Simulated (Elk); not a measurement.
A series in volume per atom on Au

Results calculated with Elk 11.2.3 patched, not measured. All-electron APW+lo DFT of a crystal at fixed atoms; charges and moments inside the muffin-tin spheres and between them, moments signed along the start.

Cell of the first row (space group P6_3/mmc, No. 194):
```
cell vectors (Å)
   2.8408     0.0000     0.0000
  -1.4204     2.4602     0.0000
   0.0000     0.0000     4.7804
atoms (fractions of the cell vectors)
Au  0.33333  0.66667  0.75000
Au  0.66667  0.33333  0.25000
```

Settings of every row: method all-electron APW+lo; functional PBE; relativity scalar; k mesh 11x11x6; filling fermi-dirac; smearing width 0.0816 eV; radius times cutoff 8; density cutoff 16 1/bohr; wave l max 10; potential l max 7; inner l max 3; radial mesh scale 2; empty states per atom 8; radial step 4; loop limit 120; point nuclei yes; added local orbitals none.

Atom:
```
element  start moment (sign of the seed field)  sphere radius (Å)
     Au                                      0             1.3388
     Au                                      0             1.3388
```

Limits: no spin-orbit coupling on heavy atoms.

```
row  volume per atom (Å³)  interstitial charge (electrons)
  1                16.705                           2.8705
  2                16.714                           2.8721
  3                 17.06                                ?
  4                17.238                           2.9579
  5                17.416                           2.9846
  6                17.771                           3.0344
  7                17.949                           3.0579
  8                18.127                           3.0805
  9                18.304                           3.1021
 10                18.482                           3.1228
 11                18.837                           3.1617
```

Question: what interstitial charge should row 3 give?

Worked fit of interstitial charge. Take t = volume per atom − 18, in Å³. The shown rows have t = -1.295, -1.286, -0.762, -0.584, -0.229, -0.051, 0.127, 0.304, 0.482, 0.837. Least squares give interstitial charge = 3.06477 + 0.128769 × t − 0.016238 × t² electrons; a straight line predicts inner rows, each left out in turn, worse (root mean square 0.0071 against 0.00049 electrons). The rows lie off it by -0.0003, -0.0002, 0.0007, 0.0006, 0.0000, -0.0003, -0.0004, -0.0003, -0.0003, 0.0005 (root mean square 0.00041 electrons), a smooth pattern that one more power would take up: the form is only approximate. The withheld row has t = -0.94, so the fit gives 3.06477 + 0.128769 × (-0.94) − 0.016238 × (-0.94)² = 2.9294 electrons.

The calculation gave 2.9299 electrons. The fit lies 0.0005 electrons (0.17 % of the column's range) below it; its largest miss of a shown row is 0.0007 electrons.

Time and hardware: 11 timed runs behind this (inputs of 2 atoms) needed 73 s to 2.1 min of wall time each (median 83 s), on one thread of Arm Neoverse N1 (where recorded). Launch command of the longest: `OMP_NUM_THREADS=1 elk`. Some hosts were shared with other jobs, which can slow a run.
